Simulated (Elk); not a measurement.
# GaP (F-43m) in Elk: further runs

One crystal, GaP, is run at these levels: PBEsol; tasks: equation of state.

Everything below comes from runs of Elk 11.2.3 (patched build). Logs are shortened: lines on timing, memory, paths and dates and some standing lists are left out, and cuts for length are marked.

**Measured values to compare with.**

From “Phosphorous dimerization in GaP at high pressure”, 2017, arxiv:1709.06667, for a bulk crystal of GaP: bulk modulus 87.5 ± 0.6 GPa.

How close the calculation comes is told below.

### 1 The crystal as given

The structure is cubic, space group F-43m (No. 216). The conventional cell has a = 5.451 Å, b = 5.451 Å, c = 5.451 Å, α = 90.00°, β = 90.00°, γ = 90.00°. Around Ga (site symmetry -43m) lie 4 P at 2.36 Å. Around P (site symmetry -43m) lie 4 Ga at 2.36 Å.

### 2 Equation of state, PBEsol, 19.03 Å³/atom (volume scaled by 0.94)

Contents of elk.in:

```
tasks
  0

xctype
  22

rgkmax
  10.0

gmaxvr
  20.0

lmaxapw
  10

lmaxo
  8

nrmtscf
  1.5

nxlo
  2

lorbcnd
  .true.

nempty
  8

epspot
  1e-06

epsengy
  1e-05

maxscl
  120

stype
  3

swidth
  0.001837466

tforce
  .true.

sppath
  './'

avec
  0.00000000000 5.04484506853 5.04484506853
  5.04484506853 0.00000000000 5.04484506853
  5.04484506853 5.04484506853 0.00000000000

atoms
  2
  'Ga.in'
  1
  0.0000000000 0.0000000000 0.0000000000   0.000 0.000 0.000
  'P.in'
  1
  0.7500000000 0.7500000000 0.7500000000   0.000 0.000 0.000

ngridk
  8 8 8
```

Contents of Ga.in:

```
 'Ga'                                       : spsymb
 'gallium'                                  : spname
  -31.0000                                  : spzn
   127097.2539                              : spmass
  0.359211E-06    2.1700    55.5610    500    : rminsp, rmt, rmaxsp, nrmt
  11                                        : nstsp
   1   0   1   2.00000  T                   : nsp, lsp, ksp, occsp, spcore
   2   0   1   2.00000  T
   2   1   1   2.00000  T
   2   1   2   4.00000  T
   3   0   1   2.00000  T
   3   1   1   2.00000  T
   3   1   2   4.00000  T
   3   2   2   4.00000  F
   3   2   3   6.00000  F
   4   0   1   2.00000  F
   4   1   1   1.00000  F
   1                                        : apword
    0.1500   0  F                           : apwe0, apwdm, apwve
   0                                        : nlx
   4                                        : nlorb
   0   2                                    : lorbl, lorbord
    0.1500   0  F                           : lorbe0, lorbdm, lorbve
    0.1500   1  F
   1   2                                    : lorbl, lorbord
    0.1500   0  F                           : lorbe0, lorbdm, lorbve
    0.1500   1  F
   2   2                                    : lorbl, lorbord
    0.1500   0  F                           : lorbe0, lorbdm, lorbve
    0.1500   1  F
   2   2                                    : lorbl, lorbord
    0.1500   0  F                           : lorbe0, lorbdm, lorbve
   -0.7036   0  T
```

Contents of P.in:

```
 'P'                                        : spsymb
 'phosphorus'                               : spname
  -15.0000                                  : spzn
   56461.71230                              : spmass
  0.516398E-06    1.9900    39.7177    400    : rminsp, rmt, rmaxsp, nrmt
   7                                        : nstsp
   1   0   1   2.00000  T                   : nsp, lsp, ksp, occsp, spcore
   2   0   1   2.00000  T
   2   1   1   2.00000  T
   2   1   2   4.00000  T
   3   0   1   2.00000  F
   3   1   1   1.00000  F
   3   1   2   2.00000  F
   1                                        : apword
    0.1500   0  F                           : apwe0, apwdm, apwve
   0                                        : nlx
  4    : nlorb
   0   2                                    : lorbl, lorbord
    0.1500   0  F                           : lorbe0, lorbdm, lorbve
    0.1500   1  F
   1   2                                    : lorbl, lorbord
    0.1500   0  F                           : lorbe0, lorbdm, lorbve
    0.1500   1  F
   0   2                                    : lorbl, lorbord
    0.1500   0  F                           : lorbe0, lorbdm, lorbve
   -0.5151   0  T
   2   2
    0.3000   0  F
    0.3000   1  F
```

Potentials or basis: APW+lo converged.

On the command line:

```sh
$ OMP_NUM_THREADS=2 elk
```

INFO.OUT:

```text
┌─────────────────────────┐
│ Elk code version 11.2.3 │
└─────────────────────────┘

All units are atomic (Hartree, Bohr, etc.)

┌─────────────────────────────────────────────────┐
│ Ground-state run starting from atomic densities │
└─────────────────────────────────────────────────┘

Lattice vectors :
   0.000000000       5.044845069       5.044845069
   5.044845069       0.000000000       5.044845069
   5.044845069       5.044845069       0.000000000

Reciprocal lattice vectors :
 -0.6227332279      0.6227332279      0.6227332279
  0.6227332279     -0.6227332279      0.6227332279
  0.6227332279      0.6227332279     -0.6227332279

Unit cell volume      :    256.7872731
Brillouin zone volume :   0.9659754959

Muffin-tin inner radius fraction :   0.1000000000E-01

Nuclei treated as point charges

Species : 1 (Ga)
 parameters loaded from : Ga.in
 name : gallium
 nuclear charge    :   -31.00000000
 electronic charge :    31.00000000
 atomic mass :    127097.2539
 muffin-tin radius :    2.170000000
 number of radial points in muffin-tin :    749
 inner part over the whole radius :   0.9794191464E-02
 number on inner part of muffin-tin    :    533
 approximate nuclear radius :   0.7562051033E-04
 number of mesh points to nuclear radius :    270
 atomic positions (lattice), magnetic fields (Cartesian) :
  1 :   0.00000000  0.00000000  0.00000000    0.00000000  0.00000000  0.00000000

Species : 2 (P)
 parameters loaded from : P.in
 name : phosphorus
 nuclear charge    :   -15.00000000
 electronic charge :    15.00000000
 atomic mass :    56461.71230
 muffin-tin radius :    1.990000000
 number of radial points in muffin-tin :    597
 inner part over the whole radius :   0.9813729678E-02
 number on inner part of muffin-tin    :    420
 approximate nuclear radius :   0.6081821256E-04
 number of mesh points to nuclear radius :    199
 atomic positions (lattice), magnetic fields (Cartesian) :
  1 :   0.75000000  0.75000000  0.75000000    0.00000000  0.00000000  0.00000000

Total number of atoms per unit cell :    2
Total muffin-tin volume :    75.81254530
 ratio of muffin-tin to unit cell volume :   0.2952348238

Spin treatment :
 spin-unpolarised

Number of Bravais lattice symmetries :   48
Number of crystal symmetries         :   24
Crystal has no inversion symmetry
Complex Hermitian eigensolver will be used

k-point grid :      8     8     8
k-point offset :    0.000000000       0.000000000       0.000000000
k-point set is reduced with full crystal symmetry group
Total number of k-points :       43

Muffin-tin radius times maximum |G+k| :    10.00000000
 using average radius
Maximum |G+k| for APW functions       :    4.807692308
Maximum (1/2)|G+k|²                   :    11.55695266
Maximum |G| for potential and density :    20.00000000
Constant for pseudocharge density :   11
 order of it for each species :   18  18
 order of it for pair densities of each species (exact exchange by exxq0 0: 20) :   18  17
Radial integration step length :    1

G-vector grid sizes :     48    48    48
Number of G-vectors :    34621

Maximum angular momentum used for
 APW functions            :   10
 outer part of muffin-tin :    8
 inner part of muffin-tin :    2

Total nuclear charge    :   -46.00000000
Total core charge       :    28.00000000
Total valence charge    :    18.00000000
Total excess charge     :    0.000000000
Total electronic charge :    46.00000000

Effective Wigner radius, rₛ :    1.100463607

Number of empty states         :     16
Total number of valence states :     26
Total number of core states    :     28

Conduction state local-orbitals added automatically
Third-order local-orbitals added for an l without core states : F
Total number of local-orbitals :    218

Exchange-correlation functional :     22     0     0
 PBEsol, Phys. Rev. Lett. 100, 136406 (2008)
 gradient requirement :    1
 generalised gradient approximation (GGA)

Smearing type :    3
[... 16 lines left out ...]

Energies :
 Fermi                       :     0.13927023307788
 sum of occupied eigenvalues :     -1306.5730908488
 electron kinetic            :      2322.5040305150
 core electron kinetic       :      2180.1876053673
 Coulomb                     :     -4510.2726501018
 Coulomb potential           :     -3500.9031624691
 nuclear-nuclear             :     -306.42402234499
 electron-nuclear            :     -4912.7946040079
 Madelung                    :     -2759.8210688672
 xc potential                :     -128.17395889470
 exchange                    :     -94.414586006605
 correlation                 :     -2.4036152997854
 electron entropic           :    -0.44338365524021E-11
 total energy                :     -2284.5868208932

Density of states at Fermi energy :   0.6518652842E-07
 (states/Hartree/unit cell)

Estimated indirect band gap :   0.7437592926E-01
 from k-point 1 to k-point 22
Estimated direct band gap   :   0.9735345915E-01
 at k-point 1

Charges :
 core                        :    28.00000000
 valence                     :    18.00000000
 interstitial                :    3.815547317
 muffin-tins (core leakage)
  species : 1 (Ga)
   atom 1                    :    29.21146575     (  0.2681937908E-02)
  species : 2 (P)
   atom 1                    :    12.97298693     (  0.1091983628E-02)
 total in muffin-tins        :    42.18445268
 total calculated charge     :    45.99629402
 total charge                :    46.00000000
 error                       :   0.3705979320E-02

┌─────────────────┐
│ Loop number : 2 │
└─────────────────┘

Energies :
 Fermi                       :     0.14035190278596
 sum of occupied eigenvalues :     -1306.5578762555
 electron kinetic            :      2322.3551699935
 core electron kinetic       :      2180.0609185654
 Coulomb                     :     -4510.3088340009
 Coulomb potential           :     -3500.8820629225
 nuclear-nuclear             :     -306.42402234499
 electron-nuclear            :     -4912.8871452960
 Madelung                    :     -2759.8678025396
 xc potential                :     -128.03098332641
 exchange                    :     -94.416804983039
 correlation                 :     -2.4036832100414
 electron entropic           :    -0.45796421103045E-11
 total energy                :     -2284.7741522005

Density of states at Fermi energy :   0.6730532530E-07
 (states/Hartree/unit cell)

Estimated indirect band gap :   0.7401821672E-01
 from k-point 1 to k-point 22
Estimated direct band gap   :   0.9713111297E-01
 at k-point 1

Charges :
 core                        :    28.00000000
 valence                     :    18.00000000
 interstitial                :    3.816492560
 muffin-tins (core leakage)
  species : 1 (Ga)
   atom 1                    :    29.21392081     (  0.2678943353E-02)
  species : 2 (P)
   atom 1                    :    12.96958663     (  0.1092420769E-02)
 total in muffin-tins        :    42.18350744
 total calculated charge     :    45.99629633
 total charge                :    46.00000000
 error                       :   0.3703670576E-02

RMS change in Kohn-Sham potential (target) :   0.2951823939     (  0.1000000000E-05)
Absolute change in total energy (target)   :   0.1873313073     (  0.1000000000E-04)

[... 13 loops left out; their totals and residuals stand in TOTENERGY.OUT and RMSDVS.OUT ...]

┌──────────────────┐
│ Loop number : 16 │
└──────────────────┘

Energies :
 Fermi                       :     0.23928447422286
 sum of occupied eigenvalues :     -1303.1376424369
 electron kinetic            :      2323.7592897363
 core electron kinetic       :      2180.2009367027
 Coulomb                     :     -4511.1042988849
 Coulomb potential           :     -3499.9964496473
 nuclear-nuclear             :     -306.42402234499
 electron-nuclear            :     -4915.2813416768
 Madelung                    :     -2761.1060740613
 xc potential                :     -126.90048252586
 exchange                    :     -94.463806173771
 correlation                 :     -2.4067393862834
 electron entropic           :    -0.95820308610500E-09
 total energy                :     -2284.2155547097

Density of states at Fermi energy :   0.1877528315E-04
 (states/Hartree/unit cell)

Estimated indirect band gap :   0.5071120701E-01
 from k-point 1 to k-point 27
Estimated direct band gap   :   0.8294812105E-01
 at k-point 1

Charges :
 core                        :    28.00000000
 valence                     :    18.00000000
 interstitial                :    3.886275559
 muffin-tins (core leakage)
  species : 1 (Ga)
   atom 1                    :    29.31601633     (  0.2553877624E-02)
  species : 2 (P)
   atom 1                    :    12.79770811     (  0.1087651722E-02)
 total in muffin-tins        :    42.11372444
 total calculated charge     :    45.99640587
 total charge                :    46.00000000
 error                       :   0.3594134229E-02

RMS change in Kohn-Sham potential (target) :   0.6360874277E-08 (  0.1000000000E-05)
Absolute change in total energy (target)   :   0.4191192147E-05 (  0.1000000000E-04)

Convergence targets achieved

┌──────────────────┐
│ Loop number : 17 │
└──────────────────┘

Energies :
 Fermi                       :     0.23928447955166
 sum of occupied eigenvalues :     -1303.1376423234
 electron kinetic            :      2323.7592898338
 core electron kinetic       :      2180.2009367605
 Coulomb                     :     -4511.1042989686
 Coulomb potential           :     -3499.9964496864
 nuclear-nuclear             :     -306.42402234499
 electron-nuclear            :     -4915.2813417940
 Madelung                    :     -2761.1060741254
 xc potential                :     -126.90048247076
 exchange                    :     -94.463806176775
 correlation                 :     -2.4067393863041
 electron entropic           :    -0.95820314959856E-09
 total energy                :     -2284.2155546988

Density of states at Fermi energy :   0.1877528449E-04
 (states/Hartree/unit cell)

Estimated indirect band gap :   0.5071120675E-01
 from k-point 1 to k-point 27
Estimated direct band gap   :   0.8294812064E-01
 at k-point 1

Charges :
 core                        :    28.00000000
 valence                     :    18.00000000
 interstitial                :    3.886275560
 muffin-tins (core leakage)
  species : 1 (Ga)
   atom 1                    :    29.31601633     (  0.2553877620E-02)
  species : 2 (P)
   atom 1                    :    12.79770811     (  0.1087651714E-02)
 total in muffin-tins        :    42.11372444
 total calculated charge     :    45.99640587
 total charge                :    46.00000000
 error                       :   0.3594134219E-02

┌──────────────────────────────┐
│ Self-consistent loop stopped │
└──────────────────────────────┘

Warning : core states of species 1 leak from the muffin-tin :   0.2553877620E-02

Warning : core states of species 2 leak from the muffin-tin :   0.1087651714E-02

Wrote STATE.OUT

Warning : forces can be off the total's slope at a low rgkmax or by a GGA

Forces :
 species :    1 (Ga)
  atom :    1
   Hellmann-Feynman          :     0.00000000    0.00000000    0.00000000
   IBS                       :    -0.00000000   -0.00000000    0.00000000
   total force               :     0.00000000   -0.00000000    0.00000000
   total magnitude           :     0.00000000
 species :    2 (P)
  atom :    1
   Hellmann-Feynman          :    -0.00000000   -0.00000000    0.00000000
   IBS                       :     0.00000000    0.00000000   -0.00000000
   total force               :    -0.00000000    0.00000000   -0.00000000
   total magnitude           :     0.00000000
```

Wall time 2.3 min (2 threads of Arm Neoverse V2, shared host); peak memory 0.2 GiB.

Results:

- Free energy: -62156.6717 eV
- Band gap on the k mesh: 1.38 eV, indirect (least direct gap 2.26 eV)

Caveat: some core charge leaks from the spheres.

### 3 Equation of state, PBEsol, 19.43 Å³/atom (volume scaled by 0.96)

Edit elk.in of step 2 so:

```diff
@@ -52,5 +52,5 @@
 avec
-  0.00000000000 5.04484506853 5.04484506853
-  5.04484506853 0.00000000000 5.04484506853
-  5.04484506853 5.04484506853 0.00000000000
+  0.00000000000 5.08037331693 5.08037331693
+  5.08037331693 0.00000000000 5.08037331693
+  5.08037331693 5.08037331693 0.00000000000
```

Ga.in is that of step 2.

P.in is that of step 2.

Potentials or basis: APW+lo converged.

On the command line:

```sh
$ OMP_NUM_THREADS=2 elk
```

It took 2.3 min on 2 threads of Arm Neoverse V2, shared host; peak memory 0.2 GiB.

It converged, with:

```
Free energy            : -62156.6931 eV
Band gap on the k mesh : 1.43 eV, indirect (least direct gap 2.08 eV)
```

Caveat: some core charge leaks from the spheres.

### 4 Equation of state, PBEsol, 19.84 Å³/atom (volume scaled by 0.98)

Edit elk.in of step 3 so:

```diff
@@ -52,5 +52,5 @@
 avec
-  0.00000000000 5.08037331693 5.08037331693
-  5.08037331693 0.00000000000 5.08037331693
-  5.08037331693 5.08037331693 0.00000000000
+  0.00000000000 5.11541148150 5.11541148150
+  5.11541148150 0.00000000000 5.11541148150
+  5.11541148150 5.11541148150 0.00000000000
```

Ga.in is that of step 3.

P.in is that of step 3.

On the command line:

```sh
$ OMP_NUM_THREADS=2 elk
```

Run time: 2.4 min. Hardware: 2 threads of Arm Neoverse V2, shared host; peak memory 0.21 GiB.

Results (log left out):

```yaml
Free_energy: -62156.7040 eV
Band_gap_on_the_k_mesh: 1.47 eV, indirect (least direct gap 1.91 eV)
```

Caveat: some core charge leaks from the spheres.

### 5 Equation of state, PBEsol, 20.24 Å³/atom

Edit elk.in of step 4 so:

```diff
@@ -52,5 +52,5 @@
 avec
-  0.00000000000 5.11541148150 5.11541148150
-  5.11541148150 0.00000000000 5.11541148150
-  5.11541148150 5.11541148150 0.00000000000
+  0.00000000000 5.14997612114 5.14997612114
+  5.14997612114 0.00000000000 5.14997612114
+  5.14997612114 5.14997612114 0.00000000000
```

Ga.in is that of step 4.

P.in is that of step 4.

On the command line:

```sh
$ OMP_NUM_THREADS=2 elk
```

Run time: 2.5 min. Hardware: 2 threads of Arm Neoverse V2, shared host; peak memory 0.21 GiB.

It converged, with:

```yaml
Free_energy: -62156.7056 eV
Band_gap_on_the_k_mesh: 1.52 eV, indirect (least direct gap 1.74 eV)
```

Caveat: some core charge leaks from the spheres.

### 6 Equation of state, PBEsol, 20.65 Å³/atom (volume scaled by 1.02)

Edit elk.in of step 5 so:

```diff
@@ -52,5 +52,5 @@
 avec
-  0.00000000000 5.14997612114 5.14997612114
-  5.14997612114 0.00000000000 5.14997612114
-  5.14997612114 5.14997612114 0.00000000000
+  0.00000000000 5.18408291717 5.18408291717
+  5.18408291717 0.00000000000 5.18408291717
+  5.18408291717 5.18408291717 0.00000000000
```

Ga.in is that of step 5.

P.in is that of step 5.

Potentials or basis: APW+lo converged.

On the command line:

```sh
$ OMP_NUM_THREADS=2 elk
```

Run time: 2.6 min. Hardware: 2 threads of Arm Neoverse V2, shared host; peak memory 0.21 GiB.

It converged, with:

```yaml
Free_energy: -62156.6989 eV
Band_gap_on_the_k_mesh: 1.52 eV, indirect (least direct gap 1.58 eV)
```

Caveat: some core charge leaks from the spheres.

### 7 Equation of state, PBEsol, 21.05 Å³/atom (volume scaled by 1.04)

Edit elk.in of step 6 so:

```diff
@@ -52,5 +52,5 @@
 avec
-  0.00000000000 5.18408291717 5.18408291717
-  5.18408291717 0.00000000000 5.18408291717
-  5.18408291717 5.18408291717 0.00000000000
+  0.00000000000 5.21774673665 5.21774673665
+  5.21774673665 0.00000000000 5.21774673665
+  5.21774673665 5.21774673665 0.00000000000
```

Ga.in is that of step 6.

P.in is that of step 6.

On the command line:

```sh
$ OMP_NUM_THREADS=2 elk
```

Run time: 2.8 min. Hardware: 2 threads of Arm Neoverse V2, shared host; peak memory 0.21 GiB.

Results (log left out):

```
Free energy            : -62156.6847 eV
Band gap on the k mesh : 1.43 eV, direct
```

Caveat: some core charge leaks from the spheres.

### 8 Equation of state, PBEsol, 21.45 Å³/atom (volume scaled by 1.06)

Edit elk.in of step 7 so:

```diff
@@ -52,5 +52,5 @@
 avec
-  0.00000000000 5.21774673665 5.21774673665
-  5.21774673665 0.00000000000 5.21774673665
-  5.21774673665 5.21774673665 0.00000000000
+  0.00000000000 5.25098168827 5.25098168827
+  5.25098168827 0.00000000000 5.25098168827
+  5.25098168827 5.25098168827 0.00000000000
```

Ga.in is that of step 7.

P.in is that of step 7.

On the command line:

```sh
$ OMP_NUM_THREADS=2 elk
```

Run time: 3 min. Hardware: 2 threads of Arm Neoverse V2, shared host; peak memory 0.22 GiB.

It converged, with:

| Item | Value |
| --- | --- |
| Free energy | -62156.6638 eV |
| Band gap on the k mesh | 1.27 eV, direct |

Caveat: some core charge leaks from the spheres.

### 9 Equation of state, PBEsol

Potentials or basis: APW+lo converged.

This step only gathers the single runs of the series.

Results:

```
Equilibrium volume                      : 20.11 Å³/atom
Bulk modulus                            : 85 GPa
Pressure derivative of the bulk modulus : 4.5
```

Energy against volume, from the lowest point:
```
volume (Å³/atom)  energy (meV/atom)
          19.026              16.95
          19.431               6.28
          19.836               0.81
          20.240               0.00
          20.645               3.36
          21.050              10.48
          21.455              20.93
```

### 10 Comparison with measurements

Step 9. Measured bulk modulus of GaP: 87.5 GPa (“Phosphorous dimerization in GaP at high pressure”, 2017, arxiv:1709.06667). This calculation gives 85 GPa (-2.9 %). The fit is for a static lattice scaled at fixed shape and fixed fractional positions.
